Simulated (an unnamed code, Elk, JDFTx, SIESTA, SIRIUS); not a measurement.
**Mo: programs and potentials compared**

```
Mo
1.0
    -1.58381    1.58381    1.58381
     1.58381   -1.58381    1.58381
     1.58381    1.58381   -1.58381
Mo
1
Cartesian
  0.0000 0.0000 0.0000
```

Alike in all runs: task equation of state; functional PBEsol; k mesh 12 × 12 × 12; occupations fermi-dirac, width 0.05 eV; no spin polarisation; no spin-orbit coupling.

```csv
program and potentials,plane-wave cutoff (eV),notes,equilibrium volume (Å³/atom),bulk modulus (GPa)
"SIESTA, files PseudoDojo sr-pbesol-0.4.1-standard, DZP (energy shift 0.003 Ry; two zetas on semicore shells)",-,atomic basis,15.51,285.8
"SIRIUS, all-electron FP-LAPW, apw+lo standard",-,-,15.31,282.0
"JDFTx, PseudoDojo-SR-PBEsol-0.4.1-standard",1088,-,15.34,282.8
"unnamed code, all-electron LAPW, scalar-relativistic",-,-,15.32,283.4
"Elk, all-electron APW+lo, large basis",-,-,15.32,283.6
```

The equilibrium volume spans 15.31 (SIRIUS, all-electron FP-LAPW, apw+lo standard) to 15.51 Å³/atom (SIESTA, files PseudoDojo sr-pbesol-0.4.1-standard, DZP (energy shift 0.003 Ry; two zetas on semicore shells)), with all-electron results at 15.31 to 15.32. The bulk modulus spans 282.0 (SIRIUS, all-electron FP-LAPW, apw+lo standard) to 285.8 GPa (SIESTA, files PseudoDojo sr-pbesol-0.4.1-standard, DZP (energy shift 0.003 Ry; two zetas on semicore shells)), with all-electron results at 282.0 to 283.6. Rows in atomic bases carry the error of their basis and grid, which can be large. For a metal such a mesh isn't converged, which the comparison doesn't need.

The functional is the same throughout but for its coding, so the spread measures potentials, basis and numerics; runs on potential files found faulty are left out.

The plane-wave pseudopotential run stays close to the all-electron volumes, and its bulk modulus falls within their range. Since SIESTA uses the same potential family, its larger volume of 15.51 Å³/atom points mainly to the atomic-orbital basis rather than to the pseudopotential. Its bulk modulus is also the highest, although a larger equilibrium volume normally goes with a softer lattice. This suggests that the basis error varies with volume, shifting the energy minimum outward and adding curvature around it.

The small volume and high stiffness common to all rows reflect molybdenum's roughly half-filled d band, in which bonding states are largely occupied and antibonding states largely empty. PBEsol tends to contract this metal slightly and make it too stiff compared with experiment, probably because its reduced gradient correction favours denser structures. The larger SIESTA volume therefore moves towards experiment through a compensation of errors, not through a better description of the bonding. Agreement among the other runs supports their numerical consistency, not the accuracy of the functional.

Wall time: PBEsol equation of state in the unnamed code, 64 s on one thread, on Arm Neoverse N1 or Arm Neoverse V1. Time covers all that its run computed. The hosts were shared with other jobs. The unnamed code was a development build.
